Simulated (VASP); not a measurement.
Set up this calculation in VASP 6.6.1, as the native input.

```yaml
Task: single point
Functional: PBE
Dispersion: D3(BJ)
Potentials_or_basis: VASP PAW PBE potentials, release 64 (Y_sv, I)
Cutoff: 520 eV
k_mesh: 3 × 3 × 3
Occupations: gaussian, width 0.1 eV
Spin: no spin polarisation
Dipole_correction: no
Further_INCAR_settings: ALGO = Normal; EDIFF = 1e-06; NBANDS = 42
```

The structure of YI3 lies in POSCAR:

```
YI3
1.0
    3.7432016059      2.1611384548      6.9600000000
   -3.7432016059      2.1611384548      6.9600000000
    0.0000000000     -4.3222769095      6.9600000000
Y I
2 6
Direct
    0.8337300000      0.8337300000      0.8337300000
    0.1662700000      0.1662700000      0.1662700000
    0.5824600000      0.2394100000      0.9287700000
    0.2394100000      0.9287700000      0.5824600000
    0.9287700000      0.5824600000      0.2394100000
    0.4175400000      0.7605900000      0.0712300000
    0.7605900000      0.0712300000      0.4175400000
    0.0712300000      0.4175400000      0.7605900000
```

These files were run (other wordings do the same):

INCAR

```
PREC     = Accurate       # precision mode
ENCUT    = 520            # plane-wave cutoff, eV
EDIFF    = 1E-6           # SCF threshold, eV
ISMEAR   = 0              # smearing method
SIGMA    = 0.1            # smearing width, eV
LREAL    = False          # projectors in reciprocal space
LASPH    = True           # aspherical terms in the spheres
NELM     = 100            # most SCF steps
ALGO     = Normal         # electronic algorithm
ISIF     = 2              # what is computed and relaxed
LWAVE    = False          # write WAVECAR
LCHARG   = False          # write CHGCAR
GGA      = PE             # functional
IVDW     = 12             # dispersion correction
NBANDS   = 42             # bands
```

KPOINTS

```
Automatic mesh
0
Gamma
  3 3 3
```

Potentials or basis: VASP PAW PBE potentials, release 64 (Y_sv, I).

Launch:

```console
$ cat potpaw_PBE.64/Y_sv/POTCAR potpaw_PBE.64/I/POTCAR > POTCAR
$ mpirun -np 1 vasp_std > vasp.out
```

Results of the run:

```json
{"Pressure": "0.1 GPa", "Largest force": "0.112 eV/Å", "Band gap on the k mesh": "2.81 eV, indirect (least direct gap 3.06 eV)", "Dispersion energy per atom": "-0.292 eV"}
```

Caveat: spin-orbit coupling is left out, which moves the levels of the heavy elements; an odd mesh through Γ misses points on the zone boundary, where band edges often lie.

Run time: 100 s on 1 thread of Intel(R) Xeon(R) 6975P-C (Granite Rapids), with other jobs on the host, peak memory 0.54 GiB.
